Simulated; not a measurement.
Runs of the program on SiO2. It takes space group P6_422 (No. 181, hexagonal). The conventional cell has a = 5.061 Å, b = 5.061 Å, c = 5.541 Å, α = 90.00°, β = 90.00°, γ = 120.00°. Around Si (site symmetry 222) lie 4 O at 1.61 Å. Around O (site symmetry 2) lie 2 Si at 1.61 Å. The cell comes from a database or a generator and needn't be the stable form of this composition.

| task | level | cell | k mesh | cutoff (eV) | smearing | level | run kind | points for each segment of the path | gap on the mesh (eV) | pressure (GPa) | relaxed volume (Å³/atom) | largest force (eV/Å) |
| --- | --- | --- | --- | --- | --- | --- | --- | --- | --- | --- | --- | --- |
| band structure | HSE06 | as given | 6 × 6 × 4 | 420 | fixed | hse06 | scf | - | 7.51 | - | - | 0.02 |
| band structure | r2SCAN | as given | 6 × 6 × 6 | 500 | fixed | r2scan | scf | - | 6.30 | 0.1 | - | 0.03 |
| relaxation of cell and atoms | r2SCAN | relaxed | 6 × 6 × 5 | 500 | fermi-dirac 0.05 eV | - | - | - | 6.29 | 0.0 | 13.65 | - |
| relaxation of cell and atoms | PBEsol+D3(BJ) | relaxed | 6 × 6 × 5 | 420 | fermi-dirac 0.05 eV | - | - | - | 5.58 | 0.0 | 13.68 | - |
| band structure | r2SCAN | as given | 6 × 6 × 5 | 500 | fermi-dirac 0.05 eV | - | - | 10 | 6.30 | 0.1 | - | 0.03 |
| relaxation of cell and atoms | BLYP | relaxed | 6 × 6 × 5 | 420 | fermi-dirac 0.05 eV | - | - | - | (b) | 0.0 | 14.14 | - |
| relaxation of cell and atoms | LDA | relaxed | 6 × 6 × 5 | 420 | fermi-dirac 0.05 eV | - | - | - | 5.49 | 0.0 | 13.50 | - |
| relaxation of cell and atoms | PBEsol | relaxed | 6 × 6 × 5 | 420 | fermi-dirac 0.05 eV | - | - | - | (a) | 0.0 | 13.80 | - |
| single point | PBE0 | as given | 4 × 4 × 4 | 420 | fermi-dirac 0.05 eV | - | - | - | 8.27 | - | - | 0.02 |
| band structure | PBE0 | as given | 6 × 6 × 4 | 420 | fixed | pbe0 | scf | - | 8.27 | - | - | 0.02 |
| relaxation of cell and atoms | r2SCAN+D3(BJ) | relaxed | 6 × 6 × 5 | 500 | fermi-dirac 0.05 eV | - | - | - | 6.31 | 0.0 | 13.57 | - |
| band structure | PBEsol | as given | 6 × 6 × 5 | 420 | fermi-dirac 0.05 eV | - | - | 10 | 5.62 | 2.4 | - | 0.16 |

Alike in all rows: potentials or basis built-in PAW; no spin polarisation.

Question: Estimate the missing entries.

Answer: (a) 5.54; (b) 5.52.

Caveats: the PAW data sets come from PBE, with cores solved anew for the run's functional, which leaves a small shift of forces and pressure; odd divisions of the mesh miss points on the zone boundary, where band edges often lie, so the gap on the mesh can be too wide (some runs); the plane-wave basis is chosen anew once the cell has moved, so the energies of steps on either side of that aren't comparable (some runs); the potentials were made for another functional, which shifts forces and pressure (some runs).

A k mesh can miss the band edges.

Not every run made on this cell is shown here.

Cost: 12 timed runs behind this (inputs of 9 atoms) took 8.4 to 86 s of wall time each (median 18 s), on 2 to 4 threads of various AMD EPYC, Arm Neoverse and Intel Xeon processors, plus one NVIDIA H100 GPU for 3 of the runs. Of these: r2SCAN band structure (2 runs), 8.4 to 13 s each on 2 to 4 threads; PBEsol cell relaxation, 12 s on 4 threads; BLYP cell relaxation, 18 s on 4 threads; PBE0 single point, 20 s on one NVIDIA H100 GPU, with 2 threads; r2SCAN cell relaxation, 35 s on 4 threads; HSE06 band structure, 86 s on one NVIDIA H100 GPU, with 2 threads. Each time covers all that its run computed. The hosts were shared, and the program was a development build.
